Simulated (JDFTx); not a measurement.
**ZrS under changes of volume**

One of the cells (18.088 Å³/atom); the others are scaled copies at fixed shape and fractional positions:

```xyz
2
Lattice="0.0000 2.6250 2.6250 2.6250 0.0000 2.6250 2.6250 2.6250 0.0000" Properties=species:S:1:pos:R:3 pbc="T T T"
Zr    0.0000    0.0000    0.0000
S     2.6250    2.6250    2.6250
```

| Item | Value |
| --- | --- |
| Program | JDFTx 1.7.0 (patched build) |
| Functional | PBE |
| Potentials or basis | PseudoDojo-SR-PBE-0.5-standard |
| Cutoff | 898 eV |
| Density cutoff | 3592 eV |
| k mesh | 9 × 9 × 9 |
| Occupations | fermi-dirac, width 0.05 eV |
| Spin | no spin polarisation |

```tsv
volume (Å³/atom)	energy over the lowest point (meV/atom)	pressure (GPa)
17.003	18.72	7.5
17.364	5.79	4.1
17.726	0.00	1.1
18.088	0.62	-1.6
18.450	6.96	-3.9
18.811	?	?
19.173	34.46	-8.0
```

Problem. What does the run at 18.811 Å³/atom give?

Solution. Energy over the lowest point 18.42 meV/atom; pressure -6.1 GPa.

Worked out: A Birch-Murnaghan fit of order 3 (a polynomial in V^(-2/3)) to the other rows has its minimum at 17.87 Å³/atom with B0 = V·E''(V) = 134 GPa and B' = 4.5. It gives 18.41 meV/atom at 18.811 Å³/atom, against the run's 18.42, and -dE/dV = -6.1 GPa, against -6.1.

Energies are extrapolated to zero smearing.

Cost: 7 timed runs behind this (PBE equation of state; inputs of 2 atoms) needed 45 to 58 s of wall time each (median 56 s), on one thread of Arm Neoverse V1. Launch command: `jdftx -c 1 -i ZrS.in -o ZrS.out`. The hosts were shared with other jobs, which can slow a run.
